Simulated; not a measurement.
**Ba$_{2}$ZnN$_{2}$ in the program, settings compared**

Launch command:

```bash
dft run input.yaml --threads 1 --pin off --max-ram 2560MiB --backend cpu --events-out ev --progress --plain --runs-dir out
```

Input:

```yaml
crystal:
  lattice:
    - [0.0, 4.136156, 0.0]
    - [4.136156, 0.0, 0.0]
    - [2.068078, 2.068078, -6.502591]
  atoms:
    - { symbol: Ba, position: [0.3443, 0.3443, 0.3114] }
    - { symbol: Ba, position: [0.6557, 0.6557, 0.6886] }
    - { symbol: Zn, position: [0.0, 0.0, 0.0] }
    - { symbol: "N", position: [0.1411, 0.1411, 0.7178] }
    - { symbol: "N", position: [0.8589, 0.8589, 0.2822] }
  symmetry: { tolerance: 0.0003 }
kpoints:
  mp_grid: { grid: [5, 5, 5], shift: [0, 0, 0] }
magnetization:
  spin_polarized: false
scf:
  occupations: { method: fermi_dirac }
hamiltonian:
  pseudopotentials: { kind: paw }
  xc: pbesol
basis:
  ecutwfc: 420
output:
  forces: true
  stress: true
  eigenvalues: true
```

Origin of the cell: a database entry, scaled a little.

The smearing width isn't typed, so it takes its default of 0.1 eV.

Output of this run (shortened):

```
SCF iter   1: F=—  HF=-15765.743090 eV  Δρ=1.15e-2  dr2=1.98e-1
SCF iter   2: F=—  HF=-15765.709118 eV  Δρ=2.55e-3  dr2=1.23e-2
SCF iter   3: F=—  HF=-15765.707544 eV  Δρ=8.47e-4  dr2=8.76e-4
SCF iter   4: F=—  HF=-15765.707500 eV  Δρ=4.51e-4  dr2=1.97e-4
SCF iter   5: F=—  HF=-15765.707489 eV  Δρ=8.83e-5  dr2=1.15e-5
SCF iter   6: F=—  HF=-15765.707401 eV  Δρ=2.19e-5  dr2=5.75e-7
SCF iter   7: F=-15765.707401 eV  HF=-15765.707401 eV  Δρ=4.12e-6  dr2=1.82e-8
SCF 1 converged in 7 iterations: F = -15765.707401 eV  dr2 = 1.82e-8
SCF converged after 7 iterations
Free energy (F): -15765.707401 eV
Harris-Foulkes:  -15765.707401 eV  (|F-HF|=1.80e-8)
Internal energy: -15765.699540 eV  (E = F + TS)
E sigma→0 (E₀):  -15765.703471 eV
Entropy (-TS):   -0.007861 eV (-1.572 meV/atom)
Fermi energy:    8.837499 eV
--- Per-component energies (eV) ---
  E_band       = -30.860612
  E_kinetic    = 723.782556
  E_local      = -2958.134443  (includes V_loc(G=0)·N_el)
  E_nonlocal   = 817.423734
  E_hartree    = 1179.263973
  E_xc         = -589.940258
  E_vxc        = -477.513978  (∫ρ·V_xc dr)
  E_paw        = -12308.532901  (= ΣΔE_a)
  E_vpaw       = -494.944681  (= ΣTr[D̂ρ^β])
  E_aug_tail   = -0.000191  (compensation charges beyond the density's cutoff)
  E_ewald      = -2630.718429
  E_core_change = 1.156419  (= ΣΔE_core)
  E_smearing   = -0.007861  (= −TS)
  Σ components = -15765.707401   (vs F -15765.707401, Δ=0.00e0)
--- Forces (eV/Å), atoms counted from 1 ---
  atom   1  Ba     0.000000     0.000000    -0.084050
  atom   2  Ba     0.000000     0.000000     0.084050
  atom   3  Zn     0.000000     0.000000     0.000000
  atom   4  N      0.000000     0.000000    -0.155354
  atom   5  N      0.000000     0.000000     0.155354
  max |Σ_I F_I| component: 0.0 eV/Å
--- Stress (GPa, compression-positive) ---
       -0.976999       0.000000       0.000000
        0.000000      -0.976999       0.000000
        0.000000       0.000000      -3.122641
  P = ⅓ Tr σ = -1.6922 GPa (-16.922 kbar)
```

The same input was run again with these changes:

1. `hamiltonian.dispersion` default → d4
2. `basis.ecutrho_ratio` default → 9; `scf.occupations.method` fermi_dirac → tetrahedron_uncorrected
3. `scf.convergence.dr2_threshold` default → 0.0001
4. `kpoints.mp_grid.grid` [5, 5, 5] → [4, 4, 4]

```
 run        end  SCF iterations  P (GPa)  max force component (eV/Å)  moment (μB)  ΔE(σ→0) (meV/atom)
base  converged               7    -1.69                       0.155            –                   0
   1  converged               7    -2.69                       0.165            –                   –
   2  converged               8    -1.67                       0.160            –               -0.46
   3  converged               6    -1.69                       0.156            –                0.00
   4  converged               7    -1.69                       0.149            –                0.99
```

Energies are compared only where functional, datasets, charge and starting cell are the same.

Caveats of the base run: the k mesh is coarse if the cell is a metal.

Run 3: the SCF threshold is loose for forces.

The base run took 4 s on 1 thread of Arm Neoverse V1, with other jobs on the host, peak memory 0.38 GiB, from the program's own first density.
